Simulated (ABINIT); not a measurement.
The system is CaIn.

```xyz
2
Lattice="3.8434 0.0000 0.0000 0.0000 3.8434 0.0000 0.0000 0.0000 3.8434" Properties=species:S:1:pos:R:3 pbc="T T T"
In    1.9217    1.9217    1.9217
Ca    0.0000    0.0000    0.0000
```

The cell comes from a database or a generator and needn't be the stable form of this composition.

- Program: ABINIT 10.8.3 (patched build)
- Task: single point
- Functional: PBE
- Potentials or basis: JTH PAW PBE v2.0
- Cutoff: 599 eV
- k mesh: 7 × 7 × 7
- Occupations: fermi-dirac, width 0.05 eV
- Spin: no spin polarisation

On this cell: pressure 0.5 GPa; largest force zero by symmetry; band gap on the k mesh none (metal or under the smearing width).

The same run follows on a disturbed copy (atoms moved at random, drawn with an rms of 0.05 Å):

```
CELL_PARAMETERS angstrom
3.84337 0.00000 0.00000
0.00000 3.84337 0.00000
0.00000 0.00000 3.84337
ATOMIC_POSITIONS crystal
In 0.50641 0.50689 0.51313
Ca 0.00378 0.99838 0.99840
```

Problem. What does the disturbed cell give?

Solution. The energy (extrapolated to zero smearing) moves by +3.4 meV/atom; pressure 0.5 GPa; largest force 0.175 eV/Å; band gap on the k mesh none (metal or under the smearing width).

Forces on the atoms (eV/Å):
```
In  -0.031 -0.091 -0.146
Ca   0.031  0.091  0.146
```

Of two timed runs behind this (PBE single point; inputs of 2 atoms), the shorter took 15 s of wall time and the longer 1.8 min, on one thread of Intel Xeon Platinum 8375C (Ice Lake). Launch command: `abinit run.abi > log 2>&1`. The hosts were shared, so the times are rough.
